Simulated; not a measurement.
**TaRu: energy along a strain**

TaRu, Pm-3m, a = 3.140 Å. The structure is a COD entry; whether it is the stable form wasn't checked. The program: PBEsol, PAW, 420 eV, Γ-centred 20×20×20 mesh on 2 atoms, Gaussian smearing 0.15 eV; no spin polarisation. Cell vectors (Å): 3.140 0.000 0.000; 0.000 3.140 0.000; 0.000 0.000 3.140. The cell is strained by x per cent times the pattern (0 0 0 0 1 0) in the order xx yy zz yz xz xy (engineering shears), with fractional coordinates held. y is the free energy over the start, V0 = 15.477 Å³/atom. Symmetry makes y even in x. Points with a strain past 8.5 % were computed too (4) and aren't used here.

| x (%) | y (meV/atom) |
| --- | --- |
| -7.50 | 24.08 |
| 0.00 | 0.00 |
| 1.87 | 1.49 |
| 3.75 | ? |
| 5.62 | 13.53 |

Question: Fit y = c2 x² + c4 x⁴ to the other rows, get the stiffness along the pattern, and predict the missing energy.

Answer: Least squares on the rows shown. y = 0.42858 x² − 8.5866×10⁻⁶ x⁴. The clamped-ion stiffness p·C·p = 2 × 4.286 eV × 160.2 / 15.477 Å³ = 89 GPa, which is C55 in these axes (C44 of the cubic crystal). At x = 3.75 the fit asked for gives 6.03 meV/atom. The run gave 6.02 meV/atom, so the fit is 0.01 meV/atom too high, within twice the rms miss on the fitted rows (0.005 meV/atom).

Spin–orbit coupling is left out, which can shift energies with elements as heavy as these.

Cost: 9 of the runs behind this (PBEsol single point; inputs of 2 atoms) took 6.8 to 28 s of wall time each (median 21 s), on one thread of Intel Xeon Platinum 8488C (Sapphire Rapids). Launch command: `dft run input.yaml --threads 1 --pin off --max-ram 2560MiB --backend cpu --events-out ev --progress --plain --runs-dir out`. The hosts were shared, so the times are rough. The program was a development build.
